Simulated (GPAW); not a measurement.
Runs of GPAW 26.7.0 on MgS3. Symmetry: Pmm2, No. 25, orthorhombic system. Conventional cell: a = 4.231 Å, b = 4.830 Å, c = 3.664 Å, α = 90.00°, β = 90.00°, γ = 90.00°. S (site symmetry mm2) is surrounded by 2 S at 2.44 Å and 2 Mg at 2.69 Å. S (site symmetry mm2) has 2 S at 2.25 Å and 2 Mg at 2.56 Å as nearest neighbours. S (site symmetry mm2) is surrounded by 4 S at 2.25 to 2.44 Å. Around Mg (site symmetry mm2) lie 6 S at 2.56 to 2.91 Å. The cell comes from a database or a generator and needn't be the stable form of this composition.

| level | gap on the mesh (eV) | pressure (GPa) | relaxed volume (Å³/atom) | largest force (eV/Å) |
| --- | --- | --- | --- | --- |
| PBEsol+D3(BJ) | none | -0.1 | 17.40 | 0.02 |
| PBEsol+D3 | none | 0.0 | 17.79 | 0.01 |
| PBEsol+D3(BJ)+ATM | none | 0.0 | (a) | 0.02 |
| PBEsol+D4 | none | 0.0 | 17.67 | 0.02 |
| PBEsol | none | 0.1 | (b) | 0.02 |

Alike in all rows: task relaxation of cell and atoms; potentials or basis PAW data sets generated in the run's folder for this functional, pw; no spin polarisation; cell relaxed; k mesh 4 × 4 × 5; cutoff (eV) 800; smearing fermi-dirac 0.05 eV; the mesh is coarse, so values aren't converged.

**Question.** Estimate the missing entries.

**Answer.** (a) 17.50; (b) 18.07.

Caveats: all runs use coarse meshes; the real-space grid changes only in steps as the cell moves; pairwise dispersion overbinds metals, which lowers pressure and volume (some runs).

A gap of «none» marks a metal or a gap under the smearing width.

Timing: 5 timed runs behind this (inputs of 4 atoms) took 5.9 to 8 min of wall time each (median 6 min), on one thread of Arm Neoverse V1. For example: PBEsol+D4 cell relaxation, 5.9 min; PBEsol+D3 cell relaxation, 6 min; PBEsol+D3(BJ) cell relaxation, 6.9 min; PBEsol cell relaxation, 8 min. This isn't a like-for-like benchmark. The hosts were shared, so the times are rough.
